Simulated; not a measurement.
**TiS2: the effect of functional**

The system is TiS2.

```xyz
3
Lattice="3.4346 0.0000 0.0000 -1.7173 2.9744 0.0000 0.0000 0.0000 5.7327" Properties=species:S:1:pos:R:3 pbc="T T T"
Ti    0.0000    0.0000    0.0000
S     1.7173    0.9915    4.2995
S     0.0000    1.9830    1.4332
```

The cell isn't the ideal one: volume scaled by 1.02.

Alike in all runs:

* Program: an electronic-structure code
* Task: single point
* Potentials or basis: all-electron LAPW, scalar-relativistic
* Cutoff: 227 eV (chosen from the basis error)
* Basis error allowed: 0.002 eV/atom
* k mesh: 9 × 9 × 5
* Occupations: fermi-dirac, width 0.05 eV
* Spin: no spin polarisation

```csv
functional,gap on the mesh (eV),pressure (GPa),largest force (eV/Å)
LDA,none,-7.9,0.63
PBEsol,none,-5.3,0.48
r2SCAN,?,?,?
```

Problem. What does the run with functional r2SCAN give?

Solution. gap on the mesh 0.16 eV; pressure -2.2 GPa; largest force 0.53 eV/Å.

Caveats: this functional lacks dispersion, which binds the layers, so the pressure and a relaxed spacing across them are unreliable (some runs); an odd mesh through Γ misses points on the zone boundary, where band edges often lie (some runs).

A gap of «none» marks a metal or a gap under the smearing width.

Wall time of the runs with 3 atoms in the input: PBEsol single point, 10 s; LDA single point, 12 s; r2SCAN single point, 15 s. They ran on 2 threads of AMD EPYC 7R43 (Zen 3). This isn't a like-for-like benchmark. The hosts were shared, and the program was a development build.
